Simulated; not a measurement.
**MgAu: do energies and stresses tell the same story?**

The calculation used DFT r2SCAN, scalar-relativistic, plane waves, PAW.

Settings: cutoff 500 eV, Γ-centred mesh 14×14×14 on the computed 2-atom cell, Gaussian smearing of 0.10 eV; no spin polarisation.

Relaxed cell: Pm-3m, a = 3.272 Å, b = 3.272 Å, c = 3.272 Å, α = 90.00°, β = 90.00°, γ = 90.00°, 2 atoms in the primitive cell. Whether it is the stable form of this composition wasn't checked.

Energies at zero smearing and pressures from the stress tensor, at volumes with shape and atoms relaxed:
```tsv
V (Å³/atom)	E − E(first) (meV/atom)	P (GPa)
15.407	0.00	16.03
15.932	-43.85	10.90
16.457	-72.31	6.61
16.982	-87.89	3.01
17.508	-92.65	-0.02
18.033	-88.31	-2.56
18.558	-76.33	-4.68
19.258	-50.59	-6.99
```

Question: Check P = −dE/dV between neighbouring volumes, and get the bulk modulus from the pressures alone.

Answer: With 1 eV/Å³ = 160.2 GPa:
| middle V (Å³/atom) | −ΔE/ΔV (GPa) | mean P (GPa) |
| --- | --- | --- |
| 15.669 | 13.375 | 13.465 |
| 16.195 | 8.683 | 8.756 |
| 16.720 | 4.753 | 4.809 |
| 17.245 | 1.452 | 1.497 |
| 17.770 | -1.323 | -1.285 |
| 18.295 | -3.656 | -3.620 |
| 18.908 | -5.888 | -5.838 |

The two differ by 0.09 GPa at most. The mean of two end pressures misses the average over a step by about ΔV² P″/12, up to 0.07 GPa here; with that taken off 0.02 GPa remains. Around V = 17.508 Å³/atom, the two neighbours give B = −V ΔP/ΔV = 17.508 × 5.56 / 1.050 = 92.7 GPa, against B0 = 92.2 GPa from the Birch–Murnaghan fit of the energies.

Spin–orbit coupling is left out, which can shift energies with elements as heavy as these.

Wall-clock times with 2 atoms in the input, where recorded: r2SCAN single point (8 runs), 8.7 to 30 s each; r2SCAN cell relaxation, 36 s. They ran on one thread of Arm Neoverse V1. Launch command: `dft run input.yaml --threads 1 --pin off --max-ram 2560MiB --backend cpu --events-out ev --progress --plain --runs-dir out`. The times give a sense of scale, and aren't a controlled comparison. The hosts were shared, and the program was a development build.
